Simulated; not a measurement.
## Ga2Cu: enthalpy against pressure

Ga2Cu, P4/mmm, a = 2.804 Å, c = 5.743 Å. The structure is a COD entry; whether it is the stable form wasn't checked. The program: PBEsol, PAW, 420 eV, Γ-centred 16×16×8 mesh on 3 atoms, Gaussian smearing 0.10 eV; no spin polarisation. Cell and atoms are relaxed at each pressure, and no other structure is tried, so the rows at high pressure may lie past a change of phase. y is the enthalpy over the state at zero pressure; there V0 = 15.051 Å³/atom. The pressures are the targets, met within 0.02 GPa.

| P (GPa) | y (eV/atom) |
| --- | --- |
| -3.0 | -0.2868 |
| 0.0 | 0.0000 |
| 3.0 | 0.2775 |
| 8.0 | 0.7234 |
| 15.0 | ? |
| 30.0 | 2.5183 |
| 60.0 | 4.7010 |

Question: Fit y = c1 P + c2 P² + c3 P³ to the other rows, say what c1 and c2 mean, and predict the missing value.

Answer: Least squares on the rows shown. y = 0.093616 P − 0.00039099 P² + 2.2760×10⁻⁶ P³. Since dH/dP = V, c1 is V0: 0.093616 eV/GPa × 160.2 = 14.997 Å³ against 15.051; c2 = −V0/(2B0) gives B0 = 120 GPa, where a Birch–Murnaghan fit to the volumes of the same runs (not shown) gives 92 GPa: a cubic over this range folds the higher terms into c2. Above P = −c2/(3 c3) = 57 GPa the cubic's slope, the volume, would rise with pressure, so the form fails there. At P = 15.0 the fit asked for gives 1.3239 eV/atom. The run gave 1.3197 eV/atom, so the fit is 0.0042 eV/atom too high, 0.084 % of the span of the series, against an rms of 0.0013 eV/atom on the fitted rows. With a term in P⁴ added, a fit to the same known rows predicts 1.3185 eV/atom, so most of the miss is curvature that the known rows already hold.

Cost: 7 of the runs behind this (inputs of 3 atoms) took 50 to 71 s of wall time each (median 54 s), on one thread of Arm Neoverse V2. For example: PBEsol cell relaxation, 59 s. Launch command: `dft run input.yaml --threads 1 --pin off --max-ram 2560MiB --backend cpu --events-out ev --progress --plain --runs-dir out`. The hosts were shared, so the times are rough. The program was a development build.
